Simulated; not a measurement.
**ZnO with Sb replacing O, one structure, two calculations**

Cell: a supercell of ZnO (wurtzite type, P6_3mc) built from a COD entry, with the ions relaxed around the defect (PBE).

Space group P3m1 (No. 156); a = 6.4986, c = 10.4114 Å, γ = 120.00°.

```csv
site,Wyckoff,site symmetry,x,y,z
Zn1,3d,.m.,0.8164,0.1836,0.2767
Zn2,3d,.m.,0.8242,0.1758,0.7355
Zn7,1b,3m.,0.3333,0.6667,0.2385
Zn8,1b,3m.,0.3333,0.6667,0.7703
Zn9,1a,3m.,0.0000,0.0000,0.9189
Zn10,1a,3m.,0.0000,0.0000,0.5037
Zn11,3d,.m.,0.9892,0.4946,0.0024
Zn12,3d,.m.,0.0187,0.5093,0.5051
Sb,1a,3m.,0.0000,0.0000,0.1543
O18,1a,3m.,0.0000,0.0000,0.6993
O19,3d,.m.,0.9933,0.4966,0.1947
O20,3d,.m.,0.0174,0.5087,0.6907
O25,3d,.m.,0.8297,0.1703,0.4623
O26,3d,.m.,0.8228,0.1772,0.9231
O31,1b,3m.,0.3333,0.6667,0.4301
O32,1b,3m.,0.3333,0.6667,0.9572
```

One atom of each set is listed.

First run. Level of theory: DFT, PBE, plane waves and PAW, scalar-relativistic, collinear spin, 420 eV cutoff, Γ-centred 3×3×2 k-points, Fermi–Dirac smearing 0.01 eV. Start moments as typed (μB): 1 on each Sb, none on the rest.

```tsv
site	V_zz (10²¹ V/m²)	η	m (μB)
Zn1	5.13	0.56	0.02
Zn2	-3.33	0.51	0.00
Zn7	2.90	0.00	0.00
Zn8	-2.66	0.00	0.00
Zn9	3.51	0.00	0.00
Zn10	3.19	0.00	0.00
Zn11	2.13	0.95	0.00
Zn12	-2.39	0.20	0.00
Sb	-25.2	0.00	0.11
O18	1.03	0.00	0.00
O19	2.76	0.12	0.06
O25	-2.24	0.32	0.00
O26	-3.96	0.92	0.01
O31	-0.50	0.00	0.00
```

Second run. The same atoms and settings, except that the functional is r2SCAN and the cutoff is 500 eV.

(1) What does the second run give?

## Answers

(1) 

| site | V_zz | η | change of V_zz | m (μB) |
| --- | --- | --- | --- | --- |
| Zn1 | 4.88 | 0.60 | -0.25 | 0.02 |
| Zn2 | -3.38 | 0.52 | -0.05 | 0.00 |
| Zn7 | 2.96 | 0.00 | +0.06 | 0.00 |
| Zn8 | -2.71 | 0.00 | -0.05 | 0.00 |
| Zn9 | 3.34 | 0.00 | -0.17 | 0.00 |
| Zn10 | 3.21 | 0.00 | +0.02 | 0.00 |
| Zn11 | 2.19 | 0.94 | +0.06 | 0.00 |
| Zn12 | -2.44 | 0.19 | -0.05 | 0.00 |
| Sb | -25.8 | 0.00 | -0.62 | 0.12 |
| O18 | 0.97 | 0.00 | -0.06 | 0.00 |
| O19 | 2.78 | 0.09 | +0.02 | 0.06 |
| O25 | -2.28 | 0.32 | -0.04 | 0.00 |
| O26 | -4.09 | 0.86 | -0.13 | 0.01 |
| O31 | -0.54 | 0.00 | -0.04 | 0.00 |

The largest change of V_zz is on Sb, from -25.2 to -25.8. In per cent, |V_zz| changes by -5 to +3 on Zn, +2 on Sb, 0 to +3 on O (all sites that start above 2). The table leaves out 2 of the 16 sites, with |V_zz| up to 1.22; their tensors move by 0.02 at most along any direction. The statements above cover all sites.

The defect repeats with the cell of 32 atoms, so it feels its images: sites between two images don't show the values beside a lone defect, and zeros or small values of η there can come from the images' arrangement. O and Zn carry a gradient in the pure host already, so the values there aren't the defect's effect alone. The defect cell has no gap above 0.1 eV on its mesh, so the values can hang on the smearing and the k-mesh. Without spin–orbit coupling (the program notes it for Sb) the gradients can shift by some per cent, and by up to a factor of two, as the program warns. The run lost most of its start moments on Sb; a state with other moments may lie lower.
For the first run: The centre was started off its lattice site, so that it could distort. With these PAW files V_zz is typically within 2 to 3 % of all-electron values, but misses above 10 % occur on Sb. The cell keeps the host's lattice, where the PBE pressure is 13 GPa.
For the second run: The program didn't check the stability of this electronic state in full, so a lower one may lie near. With these PAW files V_zz is typically within 2 to 3 % of all-electron values, but misses above 10 % occur on Sb, Zn. The cell keeps the host's lattice, where the r2SCAN pressure is 7 GPa.

Run times: of two timed runs behind this (inputs of 32 atoms), the shorter needed 2.3 min of wall time and the longer 5.6 min, on 4 threads of Arm Neoverse V1. Launch command: `dft run input.yaml --threads 4 --pin off --max-ram 10240MiB --backend cpu --events-out ev --progress --plain --runs-dir out`. The machines were shared with other jobs. The program was a development build.
